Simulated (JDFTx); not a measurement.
# Al2O3 (P-3m1) in JDFTx: reference runs

Reference runs on Al2O3: the cell as given and a disturbed copy.

Everything below comes from runs of JDFTx 1.7.0 (patched build). Logs are shortened: lines on timing, memory, paths and dates and some standing lists are left out, and cuts for length are marked. The log counts tension as positive stress, the text compression.

**1. The structure**

It takes space group P-3m1 (No. 164, trigonal). Conventional cell: a = 3.017 Å, b = 3.017 Å, c = 7.575 Å, α = 90.00°, β = 90.00°, γ = 120.00°. Al (site symmetry 3m) has 4 O at 1.68 to 1.84 Å as nearest neighbours. O (site symmetry -3m) has 2 Al at 1.68 Å as nearest neighbours. Around O (site symmetry 3m) lie 3 Al at 1.84 Å.

Measurements of this composition are mostly on another form, of space group No. 167.

**2. Single point, PBEsol**

Al2O3.in

```
lattice \
    5.7022155940    -2.8511077970     0.0000000000 \
    0.0000000000     4.9382635623     0.0000000000 \
    0.0000000000     0.0000000000    14.3139875379
coords-type Lattice
ion Al     0.0000000000     0.0000000000     0.7220490000 1
ion Al     0.0000000000     0.0000000000     0.2779510000 1
ion O      0.0000000000     0.0000000000     0.5000000000 1
ion O      0.6666666667     0.3333333333     0.8005460000 1
ion O      0.3333333333     0.6666666667     0.1994540000 1

ion-species pseudo/Al.upf
ion-species pseudo/O.upf
elec-cutoff 42 336
elec-ex-corr gga-PBEsol
kpoint-folding 10 10 4
elec-smearing Fermi 0.0018374661
elec-n-bands 18
electronic-SCF nIterations 100 energyDiffThreshold 1e-09
electronic-minimize nIterations 30 energyDiffThreshold 1e-7
converge-empty-states yes
forces-output-coords Cartesian

dump-name run.$VAR
dump End Ecomponents EigStats BandEigs Kpoints Forces Stress ElecDensity Dtot KEdensity
```

Potentials or basis: PseudoDojo-SR-PBEsol-0.4.1-standard with smoothed tails.

Command:

```console
> jdftx -c 1 -i Al2O3.in -o Al2O3.out
```

The log of the run:

```text
*************** JDFTx 1.7.0 (patched build) ***************

Input parsed successfully to the following command list (including defaults):
[... the input with its defaults ...]

---------- Setting up symmetries ----------

Found 24 point-group symmetries of the bravais lattice
Found 12 space-group symmetries with basis
Applied RMS atom displacement 2.08215e-10 bohrs to make symmetries exact.

---------- Initializing the Grid ----------
R =
[      5.70222     -2.85111            0  ]
[            0      4.93826            0  ]
[            0            0       14.314  ]
unit cell volume = 403.068
G =
[    1.10188   0.636174         -0  ]
[          0    1.27235          0  ]
[          0         -0   0.438954  ]
Minimum fftbox size, Smin = [  48  48  120  ]
Chosen fftbox size, S = [  48  48  120  ]

---------- Initializing tighter grid for wavefunction operations ----------
R =
[      5.70222     -2.85111            0  ]
[            0      4.93826            0  ]
[            0            0       14.314  ]
unit cell volume = 403.068
G =
[    1.10188   0.636174         -0  ]
[          0    1.27235          0  ]
[          0         -0   0.438954  ]
Minimum fftbox size, Smin = [  36  36  84  ]
Chosen fftbox size, S = [  36  36  84  ]

---------- Exchange Correlation functional ----------
Initalized PBEsol GGA exchange.
Initalized PBEsol GGA correlation.

---------- Setting up pseudopotentials ----------
Width of ionic core gaussian charges (only for fluid interactions / plotting) set to 0

Reading pseudopotential file 'pseudo/Al.upf':
  'Al' pseudopotential, 'PBESOL' functional
  Generated using ONCVPSP code by D. R. Hamann
  3 valence electrons, 2 orbitals, 6 projectors, 1001 radial grid points, with lMax = 2
    3S    l: 0   occupation:  2.0   eigenvalue: -0.283523
    3P    l: 1   occupation:  1.0   eigenvalue: -0.098840
  Core radius for overlap checks: 1.74 bohrs.

Reading pseudopotential file 'pseudo/O.upf':
  'O' pseudopotential, 'PBESOL' functional
  Generated using ONCVPSP code by D. R. Hamann
  6 valence electrons, 2 orbitals, 5 projectors, 936 radial grid points, with lMax = 2
    2S    l: 0   occupation:  2.0   eigenvalue: -0.874950
    2P    l: 1   occupation:  4.0   eigenvalue: -0.329796
  Core radius for overlap checks: 1.39 bohrs.

Initialized 2 species with 5 total atoms.

Folded 1 k-points by 10x10x4 to 400 k-points.

---------- Setting up k-points, bands, fillings ----------
Reduced to 50 k-points under symmetry.
Computing the number of bands and number of electrons
Calculating initial fillings.
nElectrons:  24.000000   nBands: 18   nStates: 50

----- Setting up reduced wavefunction bases (one per k-point) -----
average nbasis = 5239.722 , ideal nbasis = 5240.183

---------- Setting up ewald sum ----------
Optimum gaussian width for ewald sums = 2.253588 bohr.
Real space sum over 1183 unit cells with max indices [  6  6  3  ]
Reciprocal space sum over 2783 terms with max indices [  5  5  11  ]

---------- Allocating electronic variables ----------
Initializing wave functions:  linear combination of atomic orbitals
Al pseudo-atom occupations:   s ( 2 )  p ( 1 )
O pseudo-atom occupations:   s ( 2 )  p ( 4 )
	FillingsUpdate:  mu: +0.427375173  nElectrons: 24.000000
LCAOMinimize: Iter:   0  F: -51.8221702665840240  |grad|_K:  7.546e-03  alpha:  1.000e+00
	FillingsUpdate:  mu: +0.280805523  nElectrons: 24.000000
LCAOMinimize: Iter:   1  F: -52.1408245665211609  |grad|_K:  1.655e-03  alpha:  3.802e-01  linmin: -4.585e-01  cgtest:  8.736e-01
LCAOMinimize: Encountered beta<0, resetting CG.
[... 9 lines of inner loops ...]
LCAOMinimize: Iter:   6  F: -52.1543907416176538  |grad|_K:  1.640e-06  alpha:  3.389e-01  linmin: -4.934e-04  cgtest:  5.993e-02
	FillingsUpdate:  mu: +0.250576884  nElectrons: 24.000000
LCAOMinimize: Iter:   7  F: -52.1543907602834764  |grad|_K:  5.957e-07  alpha:  6.294e-01  linmin:  3.476e-05  cgtest: -3.941e-04
LCAOMinimize: Converged (|Delta F|<1.000000e-06 for 2 iters).

-------- Electronic minimization -----------
Will mix electronic density at each iteration.
	FillingsUpdate:  mu: +0.250576884  nElectrons: 24.000000
	FillingsUpdate:  mu: +0.233838517  nElectrons: 24.000000
SCF: Cycle:  0   F: -52.360224316033147   dF: -2.058e-01   |Residual|: 2.793e-01   |deigs|: 4.301e-02
	FillingsUpdate:  mu: +0.211205091  nElectrons: 24.000000
SCF: Cycle:  1   F: -52.413999795102676   dF: -5.378e-02   |Residual|: 7.642e-02   |deigs|: 2.565e-02
	FillingsUpdate:  mu: +0.213594366  nElectrons: 24.000000
SCF: Cycle:  2   F: -52.417309593973378   dF: -3.310e-03   |Residual|: 3.126e-02   |deigs|: 4.064e-03
	FillingsUpdate:  mu: +0.219219653  nElectrons: 24.000000
SCF: Cycle:  3   F: -52.418630640084245   dF: -1.321e-03   |Residual|: 8.878e-03   |deigs|: 5.443e-03
	FillingsUpdate:  mu: +0.219749055  nElectrons: 24.000000
SCF: Cycle:  4   F: -52.418804250393713   dF: -1.736e-04   |Residual|: 4.907e-03   |deigs|: 1.166e-03
	FillingsUpdate:  mu: +0.221364022  nElectrons: 24.000000
SCF: Cycle:  5   F: -52.418864844482130   dF: -6.059e-05   |Residual|: 1.782e-03   |deigs|: 1.157e-03
	FillingsUpdate:  mu: +0.222244337  nElectrons: 24.000000
SCF: Cycle:  6   F: -52.418882836922094   dF: -1.799e-05   |Residual|: 1.061e-03   |deigs|: 6.204e-04
	FillingsUpdate:  mu: +0.222123427  nElectrons: 24.000000
SCF: Cycle:  7   F: -52.418884035368016   dF: -1.198e-06   |Residual|: 4.132e-04   |deigs|: 1.875e-04
	FillingsUpdate:  mu: +0.222147546  nElectrons: 24.000000
SCF: Cycle:  8   F: -52.418884430940416   dF: -3.956e-07   |Residual|: 2.728e-04   |deigs|: 1.003e-04
	FillingsUpdate:  mu: +0.222175856  nElectrons: 24.000000
SCF: Cycle:  9   F: -52.418884540248378   dF: -1.093e-07   |Residual|: 8.363e-05   |deigs|: 7.307e-05
	FillingsUpdate:  mu: +0.222175302  nElectrons: 24.000000
SCF: Cycle: 10   F: -52.418884568097859   dF: -2.785e-08   |Residual|: 4.390e-05   |deigs|: 5.802e-05
	FillingsUpdate:  mu: +0.222171157  nElectrons: 24.000000
SCF: Cycle: 11   F: -52.418884578245212   dF: -1.015e-08   |Residual|: 2.489e-05   |deigs|: 6.933e-05
	FillingsUpdate:  mu: +0.222166547  nElectrons: 24.000000
SCF: Cycle: 12   F: -52.418884582368271   dF: -4.123e-09   |Residual|: 1.759e-05   |deigs|: 5.640e-05
	FillingsUpdate:  mu: +0.222166938  nElectrons: 24.000000
SCF: Cycle: 13   F: -52.418884583687039   dF: -1.319e-09   |Residual|: 8.109e-06   |deigs|: 4.542e-05
	FillingsUpdate:  mu: +0.222166542  nElectrons: 24.000000
SCF: Cycle: 14   F: -52.418884584188149   dF: -5.011e-10   |Residual|: 1.533e-06   |deigs|: 5.847e-05
	FillingsUpdate:  mu: +0.222166926  nElectrons: 24.000000
SCF: Cycle: 15   F: -52.418884584366332   dF: -1.782e-10   |Residual|: 1.323e-06   |deigs|: 4.175e-05
SCF: Converged (|Delta E|<1.000000e-09 for 2 iters).

Setting wave functions to eigenvectors of Hamiltonian
Converging empty states (this may take a while):
EmptyStates: None of the convergence criteria satisfied.
|deigs|: 1.020e-03

# Stress tensor in Cartesian coordinates [Eh/a0^3]:
[  0.000157701            0            0  ]
[            0  0.000157701            0  ]
[            0            0  9.15748e-05  ]

# Ionic positions in lattice coordinates:
ion Al   0.000000000000000   0.000000000000000   0.722049000000000 1
ion Al   0.000000000000000   0.000000000000000   0.277951000000000 1
ion O   0.000000000000000   0.000000000000000   0.500000000000000 1
ion O   0.666666666666667   0.333333333333333   0.800546000000000 1
ion O   0.333333333333333   0.666666666666667   0.199454000000000 1

# Forces in Cartesian coordinates:
force Al  -0.000000000000000  -0.000000000000000  -0.001574880651928 1
force Al   0.000000000000000   0.000000000000000   0.001574880651928 1
force O   0.000000000000000   0.000000000000000  -0.000000000000000 1
force O   0.000000000000000  -0.000000000000000  -0.004112293663379 1
force O   0.000000000000000   0.000000000000000   0.004112293663380 1

# Energy components:
   Eewald =      -35.9858028910847807
       EH =       17.7854110685066082
     Eloc =      -49.6518184068280064
      Enl =       -7.2062890919790776
      Exc =      -14.7238742774990481
 Exc_core =        1.9423135574281301
       KE =       35.4211754570904702
-------------------------------------
     Etot =      -52.4188845843656992
       TS =        0.0000000000006343
-------------------------------------
        F =      -52.4188845843663316

IonicMinimize: Iter:   0  F: -52.418884584366332  |grad|_K:  1.608e-03
IonicMinimize: None of the convergence criteria satisfied after 0 iterations.

#--- Lowdin population analysis ---
# oxidation-state Al +1.298 +1.298
# oxidation-state O -0.826 -0.782 -0.782

Dumping 'run.eigStats' ...
	eMin: -0.537684 at state 0 ( [ +0.000000 +0.000000 +0.000000 ] spin 0 )
	HOMO: +0.179411 at state 0 ( [ +0.000000 +0.000000 +0.000000 ] spin 0 )
	mu  : +0.222166
	LUMO: +0.259527 at state 0 ( [ +0.000000 +0.000000 +0.000000 ] spin 0 )
	eMax: +0.617381 at state 0 ( [ +0.000000 +0.000000 +0.000000 ] spin 0 )
	HOMO-LUMO gap: +0.080117
	Optical gap  : +0.080117 at state 0 ( [ +0.000000 +0.000000 +0.000000 ] spin 0 )
WARNING: the last solve of the electrons (or of bands or displaced states from it) ended unconverged.
Done!
[note: mu as printed may lie anywhere between the filled and the empty levels]
```

It took 2.7 min on 1 thread of Intel Xeon 6975P-C (Granite Rapids), shared host; peak memory 0.45 GiB.

Results:

```yaml
Free_energy: -1426.3905 eV
Pressure: -4.0 GPa
Largest_force: 0.211 eV/Å
Band_gap_on_the_k_mesh: 2.18 eV, direct
Loewdin_charges: Al +1.30; O -0.83, -0.78 e
```

Forces in eV/Å, atoms in the order of the input:
```
Al   0.000  0.000 -0.081
Al   0.000  0.000  0.081
O    0.000  0.000  0.000
O    0.000  0.000 -0.211
O    0.000  0.000  0.211
```

Caveat: the empty levels aren't tightly converged.

**3. Single point, PBEsol (atoms moved at random, drawn with an rms of 0.05 Å)**

Al2O3.in

```
lattice \
    5.7022155940    -2.8511077970     0.0000000000 \
    0.0000000000     4.9382635623     0.0000000000 \
    0.0000000000     0.0000000000    14.3139875379
coords-type Lattice
ion Al     0.0009790000    -0.0001850000     0.7170710000 1
ion Al     0.0085840000     0.0097380000     0.2834640000 1
ion O      0.0001340000    -0.0061260000     0.5013370000 1
ion O      0.6881470000     0.3321920000     0.8015020000 1
ion O      0.3290910000     0.6670400000     0.1962720000 1

ion-species pseudo/Al.upf
ion-species pseudo/O.upf
elec-cutoff 42 336
elec-ex-corr gga-PBEsol
kpoint-folding 10 10 4
elec-smearing Fermi 0.0018374661
elec-n-bands 18
electronic-SCF nIterations 100 energyDiffThreshold 1e-09
electronic-minimize nIterations 30 energyDiffThreshold 1e-7
converge-empty-states yes
forces-output-coords Cartesian

dump-name run.$VAR
dump End Ecomponents EigStats BandEigs Kpoints Forces Stress
```

Potentials or basis: PseudoDojo-SR-PBEsol-0.4.1-standard with smoothed tails.

Command:

```console
> jdftx -c 1 -i Al2O3.in -o Al2O3.out
```

Run time: 12 min. Hardware: 1 thread of Intel Xeon 6975P-C (Granite Rapids), shared host; peak memory 1.6 GiB.

It converged, with:

```yaml
Free_energy: -1426.2621 eV
Pressure: -2.0 GPa
Largest_force: 2.314 eV/Å
Band_gap_on_the_k_mesh: 2.86 eV, direct
Loewdin_charges: Al +1.30, +1.29; O -0.84, -0.77 e
```

Forces in eV/Å, atoms in the order of the input:
```
Al   0.722 -0.108  2.196
Al  -0.236 -0.234 -1.833
O    0.023 -0.031 -0.660
O   -0.767  0.119 -0.756
O    0.257  0.255  1.053
```

Stress tensor (GPa, compression positive):
```
-6.76 -1.49 -2.01
-1.49 -6.47 -0.27
-2.01 -0.27  7.20
```

Levels at points of the mesh, in eV from the valence-band top:
```csv
k point,band 9,band 10,band 11,band 12,band 13,band 14
"(0.00, 0.00, 0.00)",-2.72,-1.81,-0.02,0.00,2.86,4.77
"(0.00, 0.00, 0.50)",-2.72,-2.60,-0.02,0.00,3.76,3.86
"(0.00, 0.50, 0.00)",-3.34,-2.38,-1.39,-0.48,5.01,6.67
"(0.00, 0.50, 0.50)",-3.24,-2.61,-1.28,-0.48,5.36,6.19
"(0.50, 0.00, 0.00)",-3.28,-2.40,-1.41,-0.48,5.02,6.73
"(0.50, 0.00, 0.50)",-3.18,-2.59,-1.33,-0.48,5.40,6.21
"(0.50, 0.50, 0.00)",-3.35,-2.37,-1.39,-0.48,5.02,6.62
"(0.50, 0.50, 0.50)",-3.27,-2.63,-1.24,-0.48,5.34,6.18
```

Caveat: the empty levels aren't tightly converged. A k mesh can miss the band edges.
